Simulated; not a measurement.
The system is YbNi2B2C.

```xyz
6
Lattice="-1.7927 1.7927 5.0092 1.7927 -1.7927 5.0092 1.7927 1.7927 -5.0092" Properties=species:S:1:pos:R:3 pbc="T T T"
Yb    0.0000    0.0000    0.0000
Ni    1.7927    0.0000    2.5046
Ni    0.0000    1.7927    2.5046
C     0.0000    0.0000    5.0092
B     0.0000    0.0000    6.4721
B     0.0000    0.0000    3.5463
```

The cell is a database's computed one.

```yaml
Program: an electronic-structure code
Task: single point
Functional: PBE
Potentials_or_basis: built-in PAW
Cutoff: "420 eV (not typed: the program's choice for these potentials)"
k_mesh: 10 × 10 × 10
Occupations: fermi-dirac, width 0.05 eV
Spin: collinear spin, ferromagnetic start
Starting_moments: "[1.0, 1.0, 1.0, 0.0, 0.0, 0.0] μB"
```

On this cell: pressure 1.4 GPa; largest force 0.397 eV/Å; net moment 0.00 μB per cell; band gap on the k mesh none (metal or under the smearing width).

The same run follows on a disturbed copy (atoms moved at random, drawn with an rms of 0.05 Å):

```xyz
6
Lattice="-1.7927 1.7927 5.0092 1.7927 -1.7927 5.0092 1.7927 1.7927 -5.0092" Properties=species:S:1:pos:R:3 pbc="T T T"
Yb   -0.0054   -0.0349    0.0137
Ni    1.7656    0.0092    2.5125
Ni   -0.0055    1.8490    2.4557
C     0.0481    0.0303    5.0246
B     0.0003   -0.0301    6.4571
B    -0.0033    0.0410    3.4778
```

What does the disturbed cell give?

The energy (extrapolated to zero smearing) moves by +22.3 meV/atom; pressure 1.2 GPa; largest force 2.687 eV/Å; net moment 0.00 μB per cell; band gap on the k mesh none (metal or under the smearing width).

Forces on the atoms (eV/Å):
```
Yb   0.239  0.406 -0.256
Ni   0.343  0.117 -0.116
Ni  -0.052 -0.504  0.385
C   -0.367 -0.259 -2.649
B   -0.085  0.287  1.069
B   -0.078 -0.046  1.567
```

Stress tensor (GPa, compression positive):
```
 0.42  0.30 -0.63
 0.30 -0.79 -0.55
-0.63 -0.55  4.04
```

Caveats: spin-orbit coupling is left out, which moves the levels of the heavy elements; without U or exact exchange the f levels are misplaced, which can close gaps and shift moments and volumes; the starting moments weren't kept.

Of two timed runs behind this (PBE single point; inputs of 6 atoms), the shorter needed 57 s of wall time and the longer 9.1 min, on 2 threads of Arm Neoverse N1. Launch command: `dft run input.yaml --threads 2 --pin off --max-ram 5120MiB --backend cpu --events-out ev --progress --plain --runs-dir out`. The hosts were shared, so the times are rough. The program was a development build.
